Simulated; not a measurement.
**TeH₆O₆, one structure, two calculations**

Cell: a computed structure from the Materials Project (it need not be an observed phase).

```yaml
crystal:
  lattice:
    - [5.45482, 0.00000, 0.00000]
    - [-0.11141, 5.52866, 0.00000]
    - [-2.54729, -2.57786, 4.43389]
  atoms:
    - { symbol: Te, position: [0.99230, 0.99578, 0.99938] }
    - { symbol: H, position: [0.39929, 0.22321, 0.00623] }
    - { symbol: H, position: [0.81221, 0.78141, 0.45768] }
    - { symbol: H, position: [0.76643, 0.38068, 0.97367] }
    - { symbol: H, position: [0.58158, 0.75052, 0.97363] }
    - { symbol: H, position: [0.16489, 0.17287, 0.53466] }
    - { symbol: H, position: [0.21262, 0.59984, 0.99248] }
    - { symbol: O, position: [0.19536, 0.23088, 0.92874] }
    - { symbol: O, position: [0.72885, 0.75787, 0.57026] }
    - { symbol: O, position: [0.73043, 0.23246, 0.01623] }
    - { symbol: O, position: [0.78720, 0.75870, 0.06368] }
    - { symbol: O, position: [0.24363, 0.22370, 0.43202] }
    - { symbol: O, position: [0.25750, 0.76436, 0.97651] }
```

Atom numbers follow the list; atoms alike are taken as one site, whose name carries the number of the first.

First run. Level of theory: DFT, PBE, plane waves and PAW, scalar-relativistic, 420 eV cutoff, Γ-centred 5×4×5 k-points, Fermi–Dirac smearing 0.02 eV.

| site | atom | V_zz (10²¹ V/m²) | η |
| --- | --- | --- | --- |
| Te | 1 | -9.99 | 0.70 |
| H2 | 2 | 2.87 | 0.15 |
| H3 | 3 | 3.71 | 0.13 |
| H4 | 4 | 3.41 | 0.15 |
| H5 | 5 | 3.22 | 0.15 |
| H6 | 6 | 3.63 | 0.12 |
| H7 | 7 | 3.42 | 0.15 |
| O8 | 8 | -12.94 | 0.74 |
| O9 | 9 | -15.38 | 0.71 |
| O10 | 10 | -15.14 | 0.64 |
| O11 | 11 | -12.80 | 0.81 |
| O12 | 12 | -15.28 | 0.77 |
| O13 | 13 | -15.09 | 0.67 |

Second run. The same atoms and settings, except that spin–orbit coupling is included (fully relativistic PAW files).

Q: What does the second run give?

A: 

```tsv
site	atom	V_zz	η	change of V_zz
Te	1	-9.95	0.70	+0.04
H2	2	2.87	0.15	0.00
H3	3	3.71	0.13	0.00
H4	4	3.41	0.15	0.00
H5	5	3.22	0.15	0.00
H6	6	3.63	0.13	0.00
H7	7	3.42	0.15	0.00
O8	8	-12.96	0.74	-0.02
O9	9	-15.39	0.71	-0.01
O10	10	-15.15	0.64	-0.01
O11	11	-12.82	0.81	-0.02
O12	12	-15.30	0.77	-0.02
O13	13	-15.11	0.67	-0.02
```

The largest change of V_zz is on Te, from -9.99 to -9.95.

The largest force is 0.4 eV/Å, so the atoms aren't at the calculated equilibrium and relaxing them would move these values.

Cost: of two timed runs behind this (inputs of 13 atoms), the shorter took 35 s of wall time and the longer 3.9 min, on one thread of Arm Neoverse V2. Launch command: `dft run input.yaml --threads 1 --pin off --max-ram 2560MiB --backend cpu --events-out ev --progress --plain --runs-dir out`. The hosts were shared, so the times are rough. The program was a development build.
